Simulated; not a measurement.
**TiO2 with Cl replacing O: Gradients around a point defect**

Defect: Cl replacing O, cell charge +1, 54 atoms; a supercell of TiO2 (space group P3_121) built from a COD entry (perhaps calculated rather than measured), with the ions relaxed around the defect (PBE).

```cif
data_structure
_symmetry_space_group_name_H-M 'P 1'
_symmetry_Int_Tables_number 1
_cell_length_a 9.1643
_cell_length_b 9.1643
_cell_length_c 12.2660
_cell_angle_alpha 90.000
_cell_angle_beta 90.000
_cell_angle_gamma 120.000
_cell_volume 892.13
loop_
_atom_site_label
_atom_site_type_symbol
_atom_site_fract_x
_atom_site_fract_y
_atom_site_fract_z
_atom_site_occupancy
Ti1 Ti 0.13505 0.81195 0.17248 1
Ti2 Ti 0.15450 0.85762 0.66605 1
Ti3 Ti 0.48204 0.51355 0.17180 1
Ti4 Ti 0.49350 0.52717 0.66335 1
Ti5 Ti 0.80895 0.17963 0.16499 1
Ti6 Ti 0.82613 0.18006 0.66871 1
Ti7 Ti 0.14563 0.30724 0.33338 1
Ti8 Ti 0.16401 0.30971 0.82358 1
Ti9 Ti 0.48279 0.97130 0.33419 1
Ti10 Ti 0.48641 0.96319 0.83419 1
Ti11 Ti 0.80159 0.61372 0.34324 1
Ti12 Ti 0.82251 0.64015 0.83213 1
Ti13 Ti 0.38433 0.19823 0.98620 1
Ti14 Ti 0.36401 0.19036 0.49831 1
Ti15 Ti 0.69442 0.84215 0.00169 1
Ti16 Ti 0.70724 0.85947 0.49628 1
Ti17 Ti 0.03266 0.50851 0.99506 1
Ti18 Ti 0.02926 0.51468 0.50902 1
Cl19 Cl 0.16619 0.07023 0.11769 1
O20 O 0.23756 0.07003 0.61431 1
O21 O 0.57220 0.72531 0.12102 1
O22 O 0.58136 0.74039 0.61271 1
O23 O 0.89864 0.39011 0.10850 1
O24 O 0.91384 0.39784 0.62949 1
O25 O 0.26657 0.83160 0.28462 1
O26 O 0.27552 0.84502 0.78082 1
O27 O 0.58794 0.49521 0.29219 1
O28 O 0.61070 0.51307 0.77960 1
O29 O 0.93339 0.17745 0.27973 1
O30 O 0.95346 0.16457 0.77751 1
O31 O 0.48864 0.10150 0.44694 1
O32 O 0.49934 0.09593 0.95314 1
O33 O 0.83246 0.77177 0.44329 1
O34 O 0.82867 0.76531 0.94962 1
O35 O 0.15914 0.43956 0.44757 1
O36 O 0.16027 0.42328 0.94417 1
O37 O 0.22935 0.17902 0.38511 1
O38 O 0.27237 0.19599 0.86737 1
O39 O 0.57306 0.84873 0.38317 1
O40 O 0.55928 0.82715 0.88796 1
O41 O 0.87645 0.48440 0.40302 1
O42 O 0.90707 0.50983 0.88195 1
O43 O 0.26832 0.43617 0.21702 1
O44 O 0.27939 0.44937 0.71219 1
O45 O 0.59617 0.10052 0.21712 1
O46 O 0.61467 0.09490 0.72354 1
O47 O 0.92435 0.71254 0.21826 1
O48 O 0.94360 0.77561 0.71954 1
O49 O 0.50033 0.39463 0.05512 1
O50 O 0.49811 0.40320 0.54907 1
O51 O 0.81748 0.05539 0.05178 1
O52 O 0.83563 0.07256 0.54629 1
O53 O 0.16776 0.72086 0.05249 1
O54 O 0.15570 0.73225 0.55138 1
```

Atoms are numbered from 1 in the order listed; like atoms form one site, named after its first atom.

The defect sits at fractional position (0.1662, 0.0702, 0.1177).

All values are calculated (DFT, PBE, plane waves and PAW, scalar-relativistic, 420 eV cutoff, Γ-centred 3×3×2 k-points, Fermi–Dirac smearing 0.01 eV, cell charge +1), not measured.

Conventions: |V_zz| ≥ |V_yy| ≥ |V_xx|, η = (V_xx − V_yy)/V_zz, C_Q = eQV_zz/h.

Moments used: Q(35Cl) = -81.12 mb; Q(47Ti) = 302.0 mb; Q(17O) = -25.58 mb.

The last gradient column comes from a run on the pure host: its own cell of 9 atoms at the same lattice, PBE, 6×6×5 k-points, ions relaxed with PBE. Small differences can come from the two k-meshes.

(1) What gradients do the nuclei at and around the defect feel?

## Answers

(1) The run is not spin-polarised.

```csv
site,atoms alike,distance (Å),V_zz (10²¹ V/m²),η,C_Q (MHz),V_zz (η) in the pure host
Cl,1,0.00,-8.76,0.61,17.2,O 1.56 (0.19)
Ti1,1,2.34,8.60,0.29,62.8,-2.35 (0.06)
Ti13,1,2.37,9.92,0.41,72.4,-2.35 (0.06)
O49,1,3.11,2.14,0.86,-1.32,1.56 (0.19)
O47,1,3.15,-1.79,0.44,1.10,1.56 (0.19)
O51,1,3.23,1.65,0.15,-1.02,1.56 (0.19)
Ti4,1,6.71,-1.92,0.27,-14.0,-2.35 (0.06)
O22,1,7.65,1.53,0.22,-0.947,1.56 (0.19)
```

The nearest sites are listed, then the nearest (where missing) and the farthest of each element: 8 of 54 sites, with |V_zz| up to 3.20 on the others.

Against the pure host, among the host's own atoms, the gradient tensor moves most on Ti13 at 2.37 Å, by 9.37 along its most changed direction (V_zz from -2.35 to 9.92, now along another axis); on O22, the farthest listed (7.65 Å), it moves by 0.10. On Ti1, Ti13 and O47 the largest value lies along another axis than in the host, so the two V_zz can't be compared directly.

The impurity has 2 Ti at 2.34–2.37 Å, angle 110°. It stands 0.7 Å off the host's site.

The defect repeats with the cell of 54 atoms, so it feels its images. O22 lies about as near to a second image as to the first, so V_zz and η there (zeros too) aren't those beside a lone defect. A uniform background compensates the cell's charge. Where η is near 1 the sign of V_zz means little.

Of two timed runs behind this (inputs of 9 to 54 atoms), the shorter took 74 s of wall time and the longer 19 min, on 1 to 4 threads of Arm Neoverse V1 or Arm Neoverse V2. Launch command of the longer: `dft run input.yaml --threads 4 --pin off --max-ram 8192MiB --backend cpu --events-out ev --progress --plain --runs-dir out`. The machines were shared, and the program was a development build.
